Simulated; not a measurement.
## CaS (Oldhamite): the effect of functional

Crystal: CaS (Oldhamite).

```
CELL_PARAMETERS angstrom
0.00000 2.88041 2.88041
2.88041 0.00000 2.88041
2.88041 2.88041 0.00000
ATOMIC_POSITIONS crystal
Ca 0.00000 0.00000 0.00000
S 0.50000 0.50000 0.50000
```

The cell isn't the ideal one: volume scaled by 1.04.

Alike in all runs:

```yaml
Program: an electronic-structure code
Task: single point
Potentials_or_basis: built-in PAW
k_mesh: 8 × 8 × 8
Occupations: fermi-dirac, width 0.05 eV
Spin: no spin polarisation
```

```tsv
functional	cutoff	gap on the mesh (eV)	pressure (GPa)
LDA	420 eV (not typed: the program's choice for these potentials)	2.23	-5.7
PBEsol	420 eV (not typed: the program's choice for these potentials)	?	?
r2SCAN	500 eV (not typed: the program's choice for these potentials)	2.87	-2.0
```

Q: What does the run with functional PBEsol give?

A: gap on the mesh 2.32 eV; pressure -3.6 GPa.

Caveats: the PAW data sets come from PBE, with cores solved anew for the run's functional, which leaves a small shift of forces and pressure.

A k mesh can miss the band edges.

Wall time of the runs with 2 atoms in the input: PBEsol single point, 0.81 s; LDA single point, 0.84 s; r2SCAN single point, 1.5 s. They ran on 2 threads of Arm Neoverse V2. This isn't a like-for-like benchmark. The hosts were shared, and the program was a development build.
